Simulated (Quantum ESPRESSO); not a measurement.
Crystal: CuCl2.

```xyz
3
Lattice="4.5206 0.0000 0.0000 0.0000 4.5206 0.0000 0.0000 0.0000 4.3177" Properties=species:S:1:pos:R:3 pbc="T T T"
Cu    0.0000    0.0000    0.0000
Cl    0.0000    2.2603    0.0000
Cl    2.2603    0.0000    0.0000
```

Measurements of this composition are mostly on another form, of space group No. 12.

* Program: Quantum ESPRESSO 7.5
* Task: phonons
* Functional: LDA
* Potentials or basis: GBRV 1.5 LDA
* Cutoff: 762 eV
* Density cutoff: 6095 eV
* k mesh: 5 × 5 × 5
* Occupations: cold, width 0.136 eV
* Spin: no spin polarisation
* Form of the LDA correlation: PZ81
* Mixing beta: 0.5
* Most SCF iterations: 120
* SCF threshold: 6e-10 Ry

The cell and the atoms were relaxed first, to 23.37 Å³/atom (a = 4.394 Å, b = 4.394 Å, c = 3.631 Å, α = 90.00°, β = 90.00°, γ = 90.00°), and the response was taken there.

```
CELL_PARAMETERS angstrom
4.39387 0.00000 0.00000
0.00000 4.39387 0.00000
0.00000 0.00000 3.63080
ATOMIC_POSITIONS crystal
Cu 0.00000 0.00000 0.00000
Cl 0.00000 0.50000 0.00000
Cl 0.50000 0.00000 0.00000
```

Question: Where do the zone-centre optical modes lie?

Answer: B2u at 100i cm⁻¹ (silent); A2u at 92i cm⁻¹ (IR); Eu at 38 cm⁻¹ (IR); Eu at 377 cm⁻¹ (IR). Imaginary frequencies mark an instability of this cell.

Optical modes at Γ, degenerate ones joined:
| cm⁻¹ | components | symmetry | active in |
| --- | --- | --- | --- |
| 100i | 1 | B2u | silent |
| 92i | 1 | A2u | IR |
| 38 | 2 | Eu | IR |
| 377 | 2 | Eu | IR |

Caveat: the mesh is thin for the phonons of a metal; some modes are imaginary; the volume moved by over 15 % at a fixed basis, so the end points are rough; the layers were relaxed without a dispersion term, so their spacing and the soft interlayer modes are unreliable; an odd number of electrons without spin polarisation forces a metal; a magnetic or distorted state may lie lower; the run has no spin polarisation.

Time and hardware: the LDA phonon run behind this took 35 min of wall time on one thread of Arm Neoverse V1. The host was shared, so the time is rough.
